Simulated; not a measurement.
# Al$_{3}$Ru$_{2}$: ideal shear of a crystal plane

Computed with an electronic-structure code, DFT PBEsol, scalar-relativistic, plane waves, PAW. Cutoff 420 eV, Γ-centred 15×15×4 k-points, Gaussian smearing of 0.15 eV. No spin polarisation. Energies are free energies at this smearing, counted from the undisturbed cell; pressure is positive in compression.

The starting cell (relaxed at this level; it needn't be the usual structure):

```xyz
10
Lattice="-3.0734 0.0000 0.0000 0.0000 -3.0734 0.0000 0.0000 0.0000 14.2517" Properties=species:S:1:pos:R:3 pbc="T T T"
Al   -1.5367   -1.5367    3.5629
Al    0.0000    0.0000   10.6887
Al   -1.5367   -1.5367    0.8018
Al    0.0000    0.0000    7.9276
Al   -1.5367   -1.5367    6.3241
Al    0.0000    0.0000   13.4499
Ru    0.0000    0.0000    5.0687
Ru   -1.5367   -1.5367   12.1946
Ru    0.0000    0.0000    2.0571
Ru   -1.5367   -1.5367    9.1829
```

The cut lies on the cell's a–b face, a (0 0 1) plane (indices in the standard cell, whose axes needn't be the Cartesian ones shown) of area 9.45 Å², between layers 1.60 Å apart. Vector c is tilted by f times 1·a + 0·b (length 3.073 Å) with the atoms' Cartesian places fixed: one unrelaxed fault a cell. The traction is dγ/du, the slope of γ against the slip u in Å. Some rows repeat others by symmetry and weren't run.

```
     f  γ (mJ/m²) traction (GPa)
0.0000          0             0.0
0.1000        341            21.7
0.2000       1267            37.0
0.3000       2489            40.0
0.4000       3559            27.1
0.5000       4005             0.0
0.6000       3559           -27.1
0.8000       1267           -37.0
```

Problem. Read off the first barrier and the stress needed to climb it, and compare with Frenkel's sinusoid.

Solution. The first sampled maximum lies at f = 0.500, a slip of 1.54 Å, with γ ≈ 4005 mJ/m², which stands in for the unstable fault energy γ_us, and the steepest sampled slope before it is 40.0 GPa. A sinusoid γ = γ_us sin²(πu/λ) with its maximum there has λ = 3.07 Å and a largest slope πγ_us/λ = 40.9 GPa (1 mJ/m² per Å = 0.01 GPa).

Problem. Is there a metastable fault on this line?

Solution. Apart from points where γ returns to about zero, no local minimum shows among the samples, so at this sampling the line offers no fault for a dislocation to split on; a fault can still lie off the line.

The cut is rigid; relaxing the faces lowers these energies and usually the stresses.

In a metal these slopes depend on the k mesh and the smearing.

Cost: 6 runs of about 9.1 core-minutes in all, on Intel Xeon Platinum 8259CL (Skylake/Cascade Lake) (shared hosts).